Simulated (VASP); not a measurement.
# k-point mesh for one kind of calculation, how far the need varies

VASP 6.6.1, band structure with PBEsol. Wanted: band energies at the path's corners within 0.02 eV; smallest gap over path and mesh within 0.01 eV.

Each entry is the loosest tested value from which on all tighter ones lie within half of the tolerance of the tightest run of that material's series.

| Material | Band energies at the path's corners: mesh (spacing, 1/Å) | Smallest gap over path and mesh: mesh (spacing, 1/Å) |
|---|---|---|
| SnTe (F-43m) | 6 × 6 × 6 (0.25) | 6 × 6 × 6 (0.25) |
| Mg₃Sb₂ (P-3m1) | 6 × 6 × 3 (0.29) | > 6 × 6 × 3 (< 0.29) |
| TlBr (Pm-3m) | 5 × 5 × 5 (0.32) | 5 × 5 × 5 (0.32) |
| MgSe (Fm-3m) | 6 × 6 × 6 (0.33) | 6 × 6 × 6 (0.33) |
| LiCl (Fm-3m) | 4 × 4 × 4 (0.53) | 4 × 4 × 4 (0.53) |
| RbCl (Fm-3m) | 3 × 3 × 3 (0.55) | 3 × 3 × 3 (0.55) |
| Ga₂O₃ (C2/m) | 4 × 4 × 2 (0.56) | 8 × 8 × 4 (0.28) |
| PbO (P4/nmm) | 3 × 3 × 2 (0.63) | 4 × 4 × 3 (0.42) |

A ≤ means that even the loosest run tried was enough; a > means that the value before the tightest run was still off, so the need isn't settled.

The spacing is the largest over the three reciprocal axes, with the factor 2π.

Wall-clock times: PBEsol relaxation (7 runs, 2 to 10 atoms), 3.8 to 70 min each on 1 to 8 MPI ranks; PBEsol relaxation with spin-orbit coupling (2 atoms), 24 min on one MPI rank. They ran on various AMD EPYC and Intel Xeon processors. Launch command of the longest: `mpirun -np 8 vasp_std > vasp.out`. Each time covers all that its run computed. The hosts were shared, so the times are rough.
